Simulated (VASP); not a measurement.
# RbCl (Pm-3m) in VASP: further runs, part 2 of 2

VASP 6.6.1. The steps go on from the part before.

## 3. Relaxation of cell and atoms, PBE+D2

Contents of INCAR:

```
PREC = Accurate ; ENCUT = 600
EDIFF = 1E-6 ; ISMEAR = -1
SIGMA = 0.05 ; LREAL = F
LASPH = T ; NELM = 100
ALGO = Normal ; ISIF = 3
LWAVE = F ; LCHARG = F
GGA = PE ; IVDW = 1
IBRION = 2 ; NSW = 40
EDIFFG = -0.01
```

Contents of KPOINTS:

```
regular mesh
0
Gamma
  7 7 7
```

Contents of POSCAR:

```
RbCl
1.0
    3.9359705100      0.0000000000      0.0000000000
    0.0000000000      3.9359705100      0.0000000000
    0.0000000000      0.0000000000      3.9359705100
Rb Cl
1 1
Direct
    0.0000000000      0.0000000000      0.0000000000
    0.5000000000      0.5000000000      0.5000000000
```

Potentials or basis: VASP PAW PBE potentials, release 64 (Rb_sv, Cl).

Launch:

```
cat potpaw_PBE.64/Rb_sv/POTCAR potpaw_PBE.64/Cl/POTCAR > POTCAR
mpirun -np 1 vasp_std > vasp.out
```

OUTCAR:

```text
PREC = Accurate
   ENCUT = 600
   EDIFF = 1E-6
   ISMEAR = -1
   LREAL = F
   LASPH = T
   NELM = 100
   ISIF = 3
   GGA = PE
   IVDW = 1
   IBRION = 2
   NSW = 40
   EDIFFG = -0.01
  IVDW =   1

 ion  position               nearest neighbor table
   1  0.000  0.000  0.000-   2 3.41   2 3.41   2 3.41   2 3.41   2 3.41   2 3.41   2 3.41   2 3.41

   2  0.500  0.500  0.500-   1 3.41   1 3.41   1 3.41   1 3.41   1 3.41   1 3.41   1 3.41   1 3.41

  LATTYP: Found a simple cubic cell.
 ALAT       =     3.9359705100

  Lattice vectors:

 A1 = (   3.9359705100,   0.0000000000,   0.0000000000)
 A2 = (   0.0000000000,   3.9359705100,   0.0000000000)
 A3 = (   0.0000000000,   0.0000000000,   3.9359705100)

Analysis of symmetry for initial positions (statically):
=====================================================================
 Subroutine PRICEL returns:
 Original cell was already a primitive cell.

 Routine SETGRP: Setting up the symmetry group for a
 simple cubic supercell.

 Subroutine GETGRP returns: Found 48 space group operations
 (whereof 48 operations were pure point group operations)
 out of a pool of 48 trial point group operations.

The static configuration has the point symmetry O_h .

Analysis of symmetry for dynamics (positions and initial velocities):
=====================================================================
 Subroutine PRICEL returns:
 Original cell was already a primitive cell.

 Routine SETGRP: Setting up the symmetry group for a
 simple cubic supercell.

 Subroutine GETGRP returns: Found 48 space group operations
 (whereof 48 operations were pure point group operations)
 out of a pool of 48 trial point group operations.

The dynamic configuration has the point symmetry O_h .

 Subroutine INISYM returns: Found 48 space group operations
 (whereof 48 operations are pure point group operations),
 and found     1 'primitive' translations

----------------------------------------------------------------------------------------

                                     Primitive cell

  volume of cell :      60.9755
[... 87 lines left out ...]
   NSW    =     40    number of steps for IOM
   IBRION =      2    ionic relax: 0-MD 1-quasi-New 2-CG
   NFREE  =      1    steps in history (QN), initial steepest desc. (CG)
   ISIF   =      3    stress and relaxation
   ISYM   =      2    0-nonsym 1-usesym 2-fastsym
   POTIM  = 0.5000    time-step for ionic-motion
   TEBEG  =    0.0;   TEEND  =   0.0 temperature during run
   PSTRESS=    0.0 pullay stress
   NELECT =      16.0000    total number of electrons
   NUPDOWN=      -1.0000    fix difference up-down
   EMIN   =  10.00;   EMAX   =-10.00  energy-range for DOS
   EFERMI =   0.00;   METHOD = LEGACY
   ISMEAR =    -1;   SIGMA  =   0.05  broadening in eV -4-tet -1-fermi 0-gaus
   EFERMI_NEDOS =   21; number of points for ismear=-14 and -15
   IALGO  =     38    algorithm
   IMIX   =      4    mixing-type and parameters
     AMIX     =   0.40;   BMIX     =  1.00
     AMIX_MAG =   1.60;   BMIX_MAG =  1.00
  volume/ion in A,a.u.               =      30.49       205.74
  Fermi-wavevector in a.u.,A,eV,Ry     =   1.048085  1.980593 14.945745  1.098481
  Thomas-Fermi vector in A             =   2.182992
   LORBIT       =      0    0 simple, 1 ext, 2 COOP (PROOUT), +10 PAW based schemes
   GGA     = PE    functional components
   LHFCALC =     F    Hartree Fock is set to
   AEXX    =    0.0000 exact exchange contribution
   IVDW    =     1    specifies the selected vdW correction
   LEPSILON=     F    determine dielectric tensor
   LRPA    =     F    only Hartree local field effects (RPA)
 conjugate gradient relaxation of ions
 non-spin polarized calculation
  energy-cutoff  :      600.00
  volume of cell :       60.98
 maximum number of plane-waves:      2048
 NGX is ok and might be reduce to    32
   NGX = 15   NGY = 15   NGZ = 15

--------------------------------------- Ionic step        1  -------------------------------------------

 number of electron      15.9999998 magnetization

 Free energy of the ion-electron system (eV)
  ---------------------------------------------------
  ext. energy  EPLUGINS =         0.00000000
  ---------------------------------------------------
  free energy    TOTEN  =        -6.54414990 eV

  energy without entropy =       -6.54414990  energy(sigma->0) =       -6.54414990

------------------------ aborting loop because EDIFF is reached ----------------------------------------

  DFT-D2 method for vdW energy calculation

  Number of pair interactions contributing to vdW energy:   25752
[... 75 lines left out ...]
--------------------------------------- Ionic step        3  -------------------------------------------

 number of electron      15.9999999 magnetization

 Free energy of the ion-electron system (eV)
  ---------------------------------------------------
  ext. energy  EPLUGINS =         0.00000000
  ---------------------------------------------------
  free energy    TOTEN  =        -6.53557537 eV

  energy without entropy =       -6.53557537  energy(sigma->0) =       -6.53557537

 E-fermi :   0.4407     XC(G=0):  -8.2436

 val. band max:       -0.6737014028   @ k =   0.4286   0.4286   0.0000
 cond. band min:       4.4045536831   @ k =   0.0000   0.0000   0.0000
 fundamental gap:      5.0782550859
 Fermi energy:         0.4406863829

 k-point     1 :       0.0000    0.0000    0.0000
  band No.  band energies     occupation
      1     -25.1690      2.00000
      2     -13.0719      2.00000
      3      -9.0789      2.00000
      4      -9.0789      2.00000
      5      -9.0789      2.00000
      6      -0.7433      2.00000
      7      -0.7433      2.00000
      8      -0.7433      2.00000
      9       4.4046      0.00000
     10       5.5771      0.00000
     11       5.5771      0.00000
     12      10.3997      0.00000
[... 318 lines left out ...]
  FREE ENERGIE OF THE ION-ELECTRON SYSTEM (eV)
  ---------------------------------------------------
  free  energy   TOTEN  =        -7.1555864536 eV

  energy  without entropy=       -7.1555864536  energy(sigma->0) =       -7.15558645

 reached required accuracy - stopping structural energy minimisation
```

Wall time 16 s (1 thread of AMD EPYC 9R45 (Zen 5), shared host); peak memory 0.15 GiB.

What came out:

| Item | Value |
| --- | --- |
| Free energy | -7.1556 eV |
| Relaxed volume | 29.91 Å³/atom |
| Relaxed cell | a = 3.911 Å, b = 3.911 Å, c = 3.911 Å, α = 90.00°, β = 90.00°, γ = 90.00° |
| Space group after relaxing (to 0.05 Å) | Pm-3m (No. 221) |
| Energy gained by relaxing | 0.9 meV/atom |
| Ionic steps | 3 |
| Pressure after relaxing | 0.0 GPa |
| Band gap on the k mesh | 5.08 eV, indirect (least direct gap 5.15 eV) |
| Dispersion energy per atom | -0.310 eV |

The path:
| step | energy change (eV) | largest force (eV/Å) | pressure (GPa) | volume (Å³) |
| --- | --- | --- | --- | --- |
| 1 | 0.0000 | 0.0000 | -0.48 | 60.98 |
| 2 | -0.0016 | 0.0000 | -0.15 | 60.17 |
| 3 | -0.0017 | 0.0000 | 0.02 | 59.81 |

Final structure:
```xyz
2
Lattice="3.9108 0.0000 0.0000 0.0000 3.9108 0.0000 0.0000 0.0000 3.9108" Properties=species:S:1:pos:R:3 pbc="T T T"
Rb    0.0000    0.0000    0.0000
Cl    1.9554    1.9554    1.9554
```

Levels at points of the mesh, in eV from the valence-band top:
| k point | band 5 | band 6 | band 7 | band 8 | band 9 | band 10 | band 11 | band 12 |
| --- | --- | --- | --- | --- | --- | --- | --- | --- |
| (0.00, 0.00, 0.00) | -8.41 | -0.07 | -0.07 | -0.07 | 5.08 | 6.25 | 6.25 | 11.07 |

Caveat: an odd mesh through Γ misses points on the zone boundary, where band edges often lie.

## 4. The reference run

An earlier run on the cell as given: functional PBE; potentials or basis VASP PAW PBE potentials, release 64 (Rb_sv, Cl); cutoff 520 eV; k mesh 7 × 7 × 7; occupations fermi-dirac, width 0.05 eV; no spin polarisation.

* Pressure: 0.9 GPa
* Band gap on the k mesh: 4.99 eV, indirect (least direct gap 5.06 eV)

## 5. Overview

| task | level | cell | cutoff (eV) | gap on the mesh (eV) | pressure (GPa) | relaxed volume (Å³/atom) |
| --- | --- | --- | --- | --- | --- | --- |
| relaxation of cell and atoms | PBE | relaxed | 600 | 4.76 | 0.0 | 32.14 |
| relaxation of cell and atoms | PBE+D2 | relaxed | 600 | 5.08 | 0.0 | 29.91 |
| single point | PBE | as given | 520 | 4.99 | 0.9 | - |

Alike in all rows: potentials or basis VASP PAW PBE potentials, release 64 (Rb_sv, Cl); no spin polarisation; k mesh 7 × 7 × 7; smearing fermi-dirac 0.05 eV.

Caveats: an odd mesh through Γ misses points on the zone boundary, where band edges often lie.

Total energies depend on the potentials used, so only differences within one code and one set of settings carry meaning.
